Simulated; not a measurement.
## GaIr under pressure: fit and missing row

GaIr, Pm-3m, a = 3.026 Å. The structure is a COD entry; whether it is the stable form wasn't checked. The program: r2SCAN, PAW, 500 eV, Γ-centred 14×14×14 mesh on 2 atoms, Gaussian smearing 0.10 eV; no spin polarisation. Cell and atoms are relaxed at each pressure, and no other structure is tried, so the rows at high pressure may lie past a change of phase.

```tsv
V (Å³/atom)	P (GPa)
?	59.98
12.576	30.00
13.129	15.00
13.441	8.00
13.692	3.01
13.856	0.02
14.035	-3.01
```

Problem. Take V0 = 13.856 Å³/atom, count pressures from its P0 = 0.02 GPa, fit the third-order Birch–Murnaghan form to the other rows, and predict the missing volume.

Solution. With the Eulerian strain f = ½[(V0/V)^(2/3) − 1] and y = (P − P0)/[3f(1 + 2f)^(5/2)], the form is the line y = B0 + 1.5 B0 (B0′ − 4) f. Rows (f, y): 0.03338, 254.7; 0.01829, 249.6; 0.01024, 246.9; 0.00398, 245.5; -0.00426, 242.2. Means f = 0.01233, y = 247.78; Σ(Δf)² = 0.0008279, ΣΔfΔy = 0.2700; the slope is their ratio. y = 243.8 + 326.1 f GPa, so B0 = 243.8 GPa and B0′ = 4 + 2 × (326.1)/(3 × 243.8) = 4.89. P = 59.98 GPa is met at f = 0.05787 (y = 262.67), so V = V0 (1 + 2f)^(−3/2) = 11.757 Å³/atom. The run gave 11.754 Å³/atom, so the fit is 0.003 Å³/atom too high, a small miss on the scale of the series. The form still works here, 91 % of the fitted range beyond its end.

Spin–orbit coupling is left out, which can shift energies with elements as heavy as these.

Timing: 7 of the runs behind this (inputs of 2 atoms) took 15 to 44 s of wall time each (median 18 s), on one thread of Arm Neoverse V2 or Intel Xeon 6975P-C (Granite Rapids). For example: r2SCAN cell relaxation, 44 s. Launch command: `dft run input.yaml --threads 1 --pin off --max-ram 2560MiB --backend cpu --events-out ev --progress --plain --runs-dir out`. The hosts were shared, and the program was a development build.
